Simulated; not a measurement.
Method: DFT PBE, scalar-relativistic, plane waves, PAW. Settings: cutoff 420 eV, Γ-centred meshes spaced at most about 0.3 Å⁻¹, and about 0.25 Å⁻¹ or finer for metals (2π included), Gaussian smearing. No spin polarisation.

Temperature and zero-point effects are left out.

Question: Which of these relaxed structures of OsSe2 is the lowest in energy?
A.

```
Os Se
1.0
     2.85291    0.00000    0.00000
    -1.42646    2.47069    0.00000
     0.00000    0.00000    9.20711
Os Se
1 2
Direct
  0.00000 0.00000 0.50000
  0.00000 0.00000 0.23874
  0.00000 0.00000 0.76126
```

B.

```
Os Se
1.0
     3.03376    0.00000    0.00000
     0.00000    3.03376    0.00000
     0.00000    0.00000    7.43583
Os Se
1 2
Cartesian
  0.0000 0.0000 0.0000
  1.5169 1.5169 1.5671
  1.5169 1.5169 5.8687
```

Answer: B. The other, A, lies 109 meV/atom higher. Forms: B P4/mmm; A P6/mmm. Counting Se atoms around Os (those within 1.25 times the shortest such distance or 1.15 times the sum of covalent radii, 1.27 where that leaves under three): B has Os 8; A has Os 2. Both come from invented guesses. The lowest form computed isn't among them: it has the pyrite type, space group Pa-3 (No. 205), 18.1 Å³/atom, is reached from a Materials Project cell and lies 0.52 eV/atom below the best shown. Even the lowest of the cells shown lies +0.35 eV/atom against the elements.

Weakly bound directions are ill-defined at this level, which has no dispersion term (P4/mmm, P6/mmm), and this can change margins and order among such cells. These runs have no spin–orbit coupling, which can matter for Os. Cells relaxed within their symmetry can be saddle points. Some structure types and database cells were kept out of the candidates from the start, so a known form may be missing.
